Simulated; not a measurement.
The system is PdPt.

```
CELL_PARAMETERS angstrom
1.38340 0.79871 4.56037
-1.38340 0.79871 4.56037
0.00000 -1.59741 4.56037
ATOMIC_POSITIONS crystal
Pt 0.50000 0.50000 0.50000
Pd 0.00000 0.00000 0.00000
```

The cell comes from a database or a generator and needn't be the stable form of this composition.

```yaml
Program: an electronic-structure code
Task: single point
Functional: PBEsol
Potentials_or_basis: all-electron LAPW, scalar-relativistic
Cutoff: 272 eV (chosen from the basis error)
Basis_error_allowed: 0.001 eV/atom
k_mesh: 11 × 11 × 11
Occupations: fermi-dirac, width 0.05 eV
Spin: no spin polarisation
```

On this cell: pressure -5.8 GPa; largest force under 0.003 eV/Å; band gap on the k mesh none (metal or under the smearing width).

The same run follows on a disturbed copy (atoms moved at random, drawn with an rms of 0.05 Å):

```xyz
2
Lattice="1.3834 0.7987 4.5604 -1.3834 0.7987 4.5604 0.0000 -1.5974 4.5604" Properties=species:S:1:pos:R:3 pbc="T T T"
Pt    0.0033   -0.0074    6.8658
Pd   -0.0315   -0.0075    0.0033
```

Task: What does the disturbed cell give?

Result: The energy (extrapolated to zero smearing) moves by +2.1 meV/atom; pressure -5.7 GPa; largest force 0.249 eV/Å; band gap on the k mesh none (metal or under the smearing width).

Forces in eV/Å, atoms in the order of the input:
```
Pt  -0.088  0.000 -0.233
Pd   0.088  0.000  0.233
```

Stress tensor (GPa, compression positive):
```
-5.24 -0.04  0.06
-0.04 -5.24 -0.03
 0.06 -0.03 -6.68
```

Run times: of two timed runs behind this (PBEsol single point; inputs of 2 atoms), the shorter needed 81 s of wall time and the longer 11 min, on one thread of AMD EPYC 7R43 (Zen 3). Launch command: `dft run input.yaml --threads 1 --pin off --max-ram 3072MiB --backend cpu --events-out ev --progress --plain --runs-dir out`. The hosts were shared with other jobs. The program was a development build.
